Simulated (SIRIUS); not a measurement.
# ZrS (P1) in SIRIUS: convergence with gk cutoff, part 2 of 2

SIRIUS 7.12.0. The steps go on from the part before.

## 6. With gk cutoff 3.34 1/bohr

Input file sirius.json:

```json
{
  "control": {
    "processing_unit": "cpu",
    "std_evp_solver_name": "lapack",
    "gen_evp_solver_name": "lapack",
    "verbosity": 2,
    "print_forces": true,
    "ortho_rf": true,
    "use_second_variation": true,
    "rmt_max": 3.0,
    "num_bands_to_print": 24,
    "save_wf": true
  },
  "parameters": {
    "electronic_structure_method": "full_potential_lapwlo",
    "xc_functionals": ["XC_LDA_X", "XC_LDA_C_PW"],
    "core_relativity": "dirac",
    "valence_relativity": "iora",
    "num_fv_states": 27,
    "smearing": "fermi_dirac",
    "smearing_width": 0.0018374661,
    "pw_cutoff": 20,
    "gk_cutoff": 3.34,
    "lmax_apw": 10,
    "lmax_rho": 8,
    "lmax_pot": 8,
    "num_mag_dims": 0,
    "auto_rmt": 0,
    "ngridk": [9, 9, 9],
    "shiftk": [0, 0, 0],
    "num_dft_iter": 80,
    "energy_tol": 1e-07,
    "density_tol": 1e-05,
    "use_symmetry": true
  },
  "settings": {"tol_ne": 1e-10},
  "iterative_solver": {"type": "exact"},
  "mixer": {"type": "anderson", "beta": 0.5, "max_history": 8},
  "unit_cell": {
    "lattice_vectors": [[0.0, 4.9605310771, 4.9605310771], [4.9605310771, 0.0, 4.9605310771], [4.9605310771, 4.9605310771, 0.0]],
    "atom_types": ["S", "Zr"],
    "atom_files": {"S": "S.json", "Zr": "Zr.json"},
    "atoms": {"S": [[0.502199, 0.492595, 0.49429]], "Zr": [[0.005833, 0.014838, -0.014813]]}
  }
}
```

Input file S.json:

```json
{
  "name": "sulphur",
  "symbol": "S",
  "number": 16,
  "mass": 32.065,
  "rmin": 1e-06,
  "rmt": 2.25,
  "nrmt": 800,
  "rinf": 13.52,
  "core": "1s",
  "valence": [
    {"basis": [{"enu": 0.17, "dme": 0, "n": 0, "auto": 0}, {"enu": 0.17, "dme": 1, "n": 0, "auto": 0}]},
    {"l": 0, "n": 1, "basis": [{"enu": 0.1334, "dme": 0, "n": 0, "auto": 0}]},
    {"l": 1, "n": 2, "basis": [{"enu": 0.27, "dme": 0, "n": 0, "auto": 0}]},
    {"l": 2, "n": 3, "basis": [{"enu": 0.27, "dme": 0, "n": 0, "auto": 0}]},
    {"l": 3, "n": 4, "basis": [{"enu": 0.27, "dme": 0, "n": 0, "auto": 0}]}
  ],
  "lo": [
    {
      "l": 0,
      "basis": [{"enu": 0.1334, "dme": 0, "n": 0, "auto": 0}, {"enu": 0.1334, "dme": 1, "n": 0, "auto": 0}]
    },
    {
      "l": 0,
      "basis": [{"enu": 0.1334, "dme": 1, "n": 0, "auto": 0}, {"enu": 0.1334, "dme": 2, "n": 0, "auto": 0}]
    },
    {
      "l": 0,
      "basis": [{"enu": -7.2063, "dme": 0, "n": 2, "auto": 1}, {"enu": -7.2063, "dme": 1, "n": 2, "auto": 1}]
    },
    {
      "l": 0,
      "basis": [{"enu": 0.1334, "dme": 0, "n": 0, "auto": 0}, {"enu": 2.5038, "dme": 0, "n": 0, "auto": 0}]
    },
    {"l": 1, "basis": [{"enu": 0.27, "dme": 0, "n": 0, "auto": 0}, {"enu": 0.27, "dme": 1, "n": 0, "auto": 0}]},
    {
      "l": 1,
      "basis": [{"enu": -5.2182, "dme": 0, "n": 2, "auto": 1}, {"enu": -5.2182, "dme": 1, "n": 2, "auto": 1}]
    },
    {
      "l": 1,
      "basis": [{"enu": -5.2182, "dme": 1, "n": 2, "auto": 1}, {"enu": 0.27, "dme": 0, "n": 0, "auto": 0}]
    },
    {"l": 1, "basis": [{"enu": 0.27, "dme": 0, "n": 0, "auto": 0}, {"enu": 3.9046, "dme": 0, "n": 0, "auto": 0}]},
    {"l": 2, "basis": [{"enu": 0.27, "dme": 0, "n": 0, "auto": 0}, {"enu": 0.27, "dme": 1, "n": 0, "auto": 0}]},
    {"l": 2, "basis": [{"enu": 0.27, "dme": 1, "n": 0, "auto": 0}, {"enu": 0.27, "dme": 2, "n": 0, "auto": 0}]},
    {"l": 2, "basis": [{"enu": 0.27, "dme": 0, "n": 0, "auto": 0}, {"enu": 3.3515, "dme": 0, "n": 0, "auto": 0}]},
    {"l": 3, "basis": [{"enu": 0.27, "dme": 0, "n": 0, "auto": 0}, {"enu": 0.27, "dme": 1, "n": 0, "auto": 0}]}
  ],
  "free_atom": [... radial grid and density of the free atom, the start of the SCF ...]
}
```

Input file Zr.json:

```json
{
  "name": "zirconium",
  "symbol": "Zr",
  "number": 40,
  "mass": 91.224,
  "rmin": 1e-06,
  "rmt": 2.5,
  "nrmt": 800,
  "rinf": 17.42,
  "core": "1s2s2p3s3p",
  "valence": [
    {"basis": [{"enu": 0.17, "dme": 0, "n": 0, "auto": 0}, {"enu": 0.17, "dme": 1, "n": 0, "auto": 0}]},
    {"l": 0, "n": 1, "basis": [{"enu": 0.27, "dme": 0, "n": 0, "auto": 0}]},
    {"l": 1, "n": 2, "basis": [{"enu": 0.27, "dme": 0, "n": 0, "auto": 0}]},
    {"l": 2, "n": 3, "basis": [{"enu": 0.27, "dme": 0, "n": 0, "auto": 0}]},
    {"l": 3, "n": 4, "basis": [{"enu": 0.27, "dme": 0, "n": 0, "auto": 0}]}
  ],
  "lo": [
    {"l": 0, "basis": [{"enu": 0.27, "dme": 0, "n": 0, "auto": 0}, {"enu": 0.27, "dme": 1, "n": 0, "auto": 0}]},
    {
      "l": 0,
      "basis": [{"enu": -1.5912, "dme": 0, "n": 4, "auto": 1}, {"enu": -1.5912, "dme": 1, "n": 4, "auto": 1}]
    },
    {
      "l": 0,
      "basis": [{"enu": -1.5912, "dme": 1, "n": 4, "auto": 1}, {"enu": 0.27, "dme": 0, "n": 0, "auto": 0}]
    },
    {"l": 0, "basis": [{"enu": 0.27, "dme": 0, "n": 0, "auto": 0}, {"enu": 2.83, "dme": 0, "n": 0, "auto": 0}]},
    {"l": 1, "basis": [{"enu": 0.27, "dme": 0, "n": 0, "auto": 0}, {"enu": 0.27, "dme": 1, "n": 0, "auto": 0}]},
    {
      "l": 1,
      "basis": [{"enu": -0.7859, "dme": 0, "n": 4, "auto": 1}, {"enu": -0.7859, "dme": 1, "n": 4, "auto": 1}]
    },
    {
      "l": 1,
      "basis": [{"enu": -0.7859, "dme": 1, "n": 4, "auto": 1}, {"enu": 0.27, "dme": 0, "n": 0, "auto": 0}]
    },
    {"l": 1, "basis": [{"enu": 0.27, "dme": 0, "n": 0, "auto": 0}, {"enu": 3.214, "dme": 0, "n": 0, "auto": 0}]},
    {"l": 2, "basis": [{"enu": 0.27, "dme": 0, "n": 0, "auto": 0}, {"enu": 0.27, "dme": 1, "n": 0, "auto": 0}]},
    {"l": 2, "basis": [{"enu": 0.27, "dme": 1, "n": 0, "auto": 0}, {"enu": 0.27, "dme": 2, "n": 0, "auto": 0}]},
    {
      "l": 2,
      "basis": [{"enu": -6.0226, "dme": 0, "n": 3, "auto": 1}, {"enu": -6.0226, "dme": 1, "n": 3, "auto": 1}]
    },
    {"l": 2, "basis": [{"enu": 0.27, "dme": 0, "n": 0, "auto": 0}, {"enu": 2.766, "dme": 0, "n": 0, "auto": 0}]},
    {"l": 3, "basis": [{"enu": 0.27, "dme": 0, "n": 0, "auto": 0}, {"enu": 0.27, "dme": 1, "n": 0, "auto": 0}]},
    {"l": 3, "basis": [{"enu": 0.27, "dme": 0, "n": 0, "auto": 0}, {"enu": 3.054, "dme": 0, "n": 0, "auto": 0}]}
  ],
  "free_atom": [... radial grid and density of the free atom, the start of the SCF ...]
}
```

Input file sirius_start.json:

```json
{
  "control": {
    "processing_unit": "cpu",
    "std_evp_solver_name": "lapack",
    "gen_evp_solver_name": "lapack",
    "verbosity": 1,
    "print_forces": false,
    "ortho_rf": true,
    "use_second_variation": true,
    "rmt_max": 3.0,
    "num_bands_to_print": 24,
    "save_wf": false
  },
  "parameters": {
    "electronic_structure_method": "full_potential_lapwlo",
    "xc_functionals": ["XC_LDA_X", "XC_LDA_C_PW"],
    "core_relativity": "dirac",
    "valence_relativity": "iora",
    "num_fv_states": 27,
    "smearing": "fermi_dirac",
    "smearing_width": 0.0055123983,
    "pw_cutoff": 20,
    "gk_cutoff": 2.68,
    "lmax_apw": 10,
    "lmax_rho": 8,
    "lmax_pot": 8,
    "num_mag_dims": 0,
    "auto_rmt": 0,
    "ngridk": [4, 4, 4],
    "shiftk": [0, 0, 0],
    "num_dft_iter": 30,
    "energy_tol": 0.01,
    "density_tol": 0.05,
    "use_symmetry": true
  },
  "settings": {"tol_ne": 1e-10},
  "iterative_solver": {"type": "exact"},
  "mixer": {"type": "anderson", "beta": 0.5, "max_history": 8},
  "unit_cell": {
    "lattice_vectors": [[0.0, 4.9605310771, 4.9605310771], [4.9605310771, 0.0, 4.9605310771], [4.9605310771, 4.9605310771, 0.0]],
    "atom_types": ["S", "Zr"],
    "atom_files": {"S": "S.json", "Zr": "Zr.json"},
    "atoms": {"S": [[0.502199, 0.492595, 0.49429]], "Zr": [[0.005833, 0.014838, -0.014813]]}
  }
}
```

Potentials or basis: all-electron FP-LAPW, apw+lo standard.

Started as:

```
OMP_NUM_THREADS=1 sirius.scf --input=sirius_start.json --output=start.json
OMP_NUM_THREADS=1 sirius.scf --input=sirius.json --output=output.json --task=1
```

What came out:

```
Free energy                                       : -108666.6206 eV
Largest force                                     : 0.333 eV/Å
Band gap on the k mesh                            : none (metal or under the smearing width)
All electrons inside the program's atomic spheres : Zr 37.78; S 14.86 (radii S 2.25, Zr 2.5 bohr)
```

## 7. With gk cutoff 3.7 1/bohr

Changes to sirius.json since step 6:

```diff
@@ -22,4 +22,4 @@
     "pw_cutoff": 20,
-    "gk_cutoff": 3.34,
-    "lmax_apw": 10,
+    "gk_cutoff": 3.7,
+    "lmax_apw": 11,
     "lmax_rho": 8,
```

S.json is that of step 6.

Zr.json is that of step 6.

Changes to sirius_start.json since step 6:

```diff
@@ -22,4 +22,4 @@
     "pw_cutoff": 20,
-    "gk_cutoff": 2.68,
-    "lmax_apw": 10,
+    "gk_cutoff": 2.82,
+    "lmax_apw": 11,
     "lmax_rho": 8,
```

Started as:

```
OMP_NUM_THREADS=1 sirius.scf --input=sirius_start.json --output=start.json
OMP_NUM_THREADS=1 sirius.scf --input=sirius.json --output=output.json --task=1
```

It converged, with:

| Item | Value |
| --- | --- |
| Free energy | -108666.6372 eV |
| Largest force | 0.334 eV/Å |
| Band gap on the k mesh | none (metal or under the smearing width) |
| All electrons inside the program's atomic spheres | Zr 37.78; S 14.87 (radii S 2.25, Zr 2.5 bohr) |

## 8. With gk cutoff 4.05 1/bohr

Changes to sirius.json since step 7:

```diff
@@ -21,5 +21,5 @@
     "smearing_width": 0.0018374661,
-    "pw_cutoff": 20,
-    "gk_cutoff": 3.7,
-    "lmax_apw": 11,
+    "pw_cutoff": 21,
+    "gk_cutoff": 4.05,
+    "lmax_apw": 12,
     "lmax_rho": 8,
```

S.json is that of step 7.

Zr.json is that of step 7.

Changes to sirius_start.json since step 7:

```diff
@@ -21,5 +21,5 @@
     "smearing_width": 0.0055123983,
-    "pw_cutoff": 20,
+    "pw_cutoff": 21,
     "gk_cutoff": 2.82,
-    "lmax_apw": 11,
+    "lmax_apw": 12,
     "lmax_rho": 8,
```

Potentials or basis: all-electron FP-LAPW, apw+lo standard.

Started as:

```
OMP_NUM_THREADS=1 sirius.scf --input=sirius_start.json --output=start.json
OMP_NUM_THREADS=1 sirius.scf --input=sirius.json --output=output.json --task=1
```

Log:

```text
[info] SIRIUS version : 7.12.0
[info] number of MPI ranks           : 1
[info] MPI grid                      : 1 1
[info] maximum number of OMP threads : 1
[fft] FFT context for density and potential
[fft] =====================================
[fft]   plane wave cutoff                     : 21
[fft]   grid size                             : 50 50 50   total : 125000
[fft]   grid limits                           : -24 25   -24 25   -24 25
[fft]   number of G-vectors within the cutoff : 38301
[fft]   number of G-shells                    : 1021
[fft] FFT context for coarse grid
[fft] =====================================
[fft]   plane wave cutoff                     : 8.1
[fft]   grid size                             : 24 24 24   total : 13824
[fft]   grid limits                           : -11 12   -11 12   -11 12
[fft]   number of G-vectors within the cutoff : 2133
[fft]   number of G-shells                    : 81
[unit cell] lattice vectors
[unit cell]   a1 :       0.0000000000      4.9605310771      4.9605310771
[unit cell]   a2 :       4.9605310771      0.0000000000      4.9605310771
[unit cell]   a3 :       4.9605310771      4.9605310771      0.0000000000
[unit cell] reciprocal lattice vectors
[unit cell]   b1 :      -0.6333178050      0.6333178050      0.6333178050
[unit cell]   b2 :       0.6333178050     -0.6333178050      0.6333178050
[unit cell]   b3 :       0.6333178050      0.6333178050     -0.6333178050
[unit cell] unit cell volume :       244.12627247 [a.u.^3]
[unit cell] 1/sqrt(omega)    :         0.06400188
[unit cell] MT volume        :       113.16278538 (46.35%)
[unit cell] IT volume        :       130.96348710 (53.65%)
[unit cell] number of atom types : 2
[unit cell] type id : 0 symbol :  S mt_radius :   2.250000 num_atoms : 1
[unit cell] type id : 1 symbol : Zr mt_radius :   2.500000 num_atoms : 1
[unit cell] total number of atoms : 2
[unit cell] number of symmetry classes : 2
[unit cell] atom id  type id  class id             position                      vector_field
[unit cell] ------------------------------------------------------------------------------------------
[unit cell]      0        0        0      0.50220   0.49260   0.49429      0.00000   0.00000   0.00000
[unit cell]      1        1        1      0.00583   0.01484  -0.01481      0.00000   0.00000   0.00000
[unit cell] atom id         position (Cartesian, a.u.)
[unit cell] ---------------------------------------------
[unit cell]      0       4.895474    4.943115    4.934707
[... 687 lines left out ...]
[diagonalize] ik:  364   -7.209063   -5.882131   -5.882117   -5.881728   -5.881723   -5.881722   -5.213594   -5.213586   -5.213554   -1.459480   -0.664405   -0.654407   -0.653561   -0.151769    0.086562    0.155504    0.157203    0.401046    0.419969    0.424798    0.478598    0.535222    0.555802    0.612646
[generate_core_charge_density] atom class : 0
[generate_core_charge_density]   n,l,k : 1 0 1  energy :         -87.55141707
[generate_core_charge_density] atom class : 1
[generate_core_charge_density]   n,l,k : 1 0 1  energy :        -653.29143351
[generate_core_charge_density]   n,l,k : 2 0 1  energy :         -90.06266713
[generate_core_charge_density]   n,l,k : 2 1 1  energy :         -82.46220657
[generate_core_charge_density]   n,l,k : 2 1 2  energy :         -79.31230648
[generate_core_charge_density]   n,l,k : 3 0 1  energy :         -14.28245242
[generate_core_charge_density]   n,l,k : 3 1 1  energy :         -11.45138410
[generate_core_charge_density]   n,l,k : 3 1 2  energy :         -10.94903828
[find] Total energy                   :   -3993.42496276 (Ha),   -7986.84992551 (Ry)
[find] iteration : 1, RMS (target) : 4.7661e-03 (1.0000e-05) , energy difference (target) : -2.5961e-05 (1.0000e-07)
[... 17 lines left out ...]
[find] valence_eval_sum               :    -109.58041746
[find] core_eval_sum                  :   -2238.94223468
[find] kinetic energy                 :    4112.56643475
[find] enuc                           :   -4829.90579989
[find] <rho|V^{XC}>                   :    -178.68160514
[find] <rho|E^{XC}>                   :    -134.88269289
[find] <mag|B^{XC}>                   :       0.00000000
[find] <rho|V^{H}>                    :   -6282.40748176
[find] smearing (-TS)                 :      -0.00043829
[find] SCF correction                 :       0.00082831
[find] Total energy                   :   -3993.42497060 (Ha),   -7986.84994120 (Ry)
[find] Free energy (E-TS)             :   -3993.42540889 (Ha),   -7986.85081778 (Ry)
[find] band gap (eV)                  :       0.00000000
[find] Efermi                         :       0.38375878
[find] iteration : 5, RMS (target) : 8.9794e-06 (1.0000e-05) , energy difference (target) : 1.7615e-08 (1.0000e-07)
[find] converged after 6 SCF iterations!
[find] Charges and magnetic moments
[find] --------------------------------------------------------------------------------
[find] atom      charge    core leakage
[find] --------------------------------------------------------------------------------
[find]    0   14.865308    0.000000e+00
[find]    1   37.778903    6.107970e-08
[find] total core leakage    : 6.10797010e-08
[find] interstitial charge   : 3.355788
[find] total charge          : 55.999999
[find] Energy
[find] --------------------------------------------------------------------------------
[find] valence_eval_sum               :    -109.58041746
[find] core_eval_sum                  :   -2238.94223468
[find] kinetic energy                 :    4112.56643475
[find] enuc                           :   -4829.90579989
[find] <rho|V^{XC}>                   :    -178.68160514
[find] <rho|E^{XC}>                   :    -134.88269289
[find] <mag|B^{XC}>                   :       0.00000000
[find] <rho|V^{H}>                    :   -6282.40748176
[find] smearing (-TS)                 :      -0.00043829
[find] SCF correction                 :       0.00082831
[find] Total energy                   :   -3993.42497060 (Ha),   -7986.84994120 (Ry)
[find] Free energy (E-TS)             :   -3993.42540889 (Ha),   -7986.85081778 (Ry)
[find] band gap (eV)                  :       0.00000000
[find] Efermi                         :       0.38375878
[ground_state]
[ground_state] ==== total Forces in Ha/bohr =====
[ground_state] atom:    0, force:       0.0027680     -0.0011295      0.0057641
[ground_state] atom:    1, force:      -0.0027696      0.0011302     -0.0057672
[ground_state] ==== contribution from density =====
[ground_state] atom:    0, force:       0.0103411     -0.0042934      0.0206064
[ground_state] atom:    1, force:       0.0118031     -0.0048530      0.0238427
[ground_state] ==== contribution from Hartree potential =====
[ground_state] atom:    0, force:      -0.0005996      0.0002603     -0.0010834
[ground_state] atom:    1, force:      -0.0195956      0.0080683     -0.0396452
[ground_state] ==== contribution from IBS =====
[ground_state] atom:    0, force:      -0.0069735      0.0029036     -0.0137589
[ground_state] atom:    1, force:       0.0050229     -0.0020852      0.0100353
```

What came out:

- Free energy: -108666.6412 eV
- Largest force: 0.334 eV/Å
- Band gap on the k mesh: none (metal or under the smearing width)
- All electrons inside the program's atomic spheres: Zr 37.78; S 14.87 (radii S 2.25, Zr 2.5 bohr)

## 9. Summary

| gk cutoff | energy less the tightest run, at zero smearing (meV/atom) | largest force (eV/Å) | SCF cycles |
| --- | --- | --- | --- |
| 1.94 1/bohr | 2112.92 | 0.389 | 8 |
| 2.29 1/bohr | 666.89 | 0.341 | 8 |
| 2.64 1/bohr | 189.15 | 0.352 | 7 |
| 2.99 1/bohr | 46.08 | 0.339 | 7 |
| 3.34 1/bohr | 10.32 | 0.333 | 7 |
| 3.7 1/bohr | 2.01 | 0.334 | 6 |
| 4.05 1/bohr | 0.00 | 0.334 | 6 |

Against the tightest run, the largest force stays within 0.005 eV/Å from 2.99 1/bohr on. Not settled before the last step: the energy (to 1 meV/atom). The tightest run that finished is the yardstick and may itself not be fully converged.
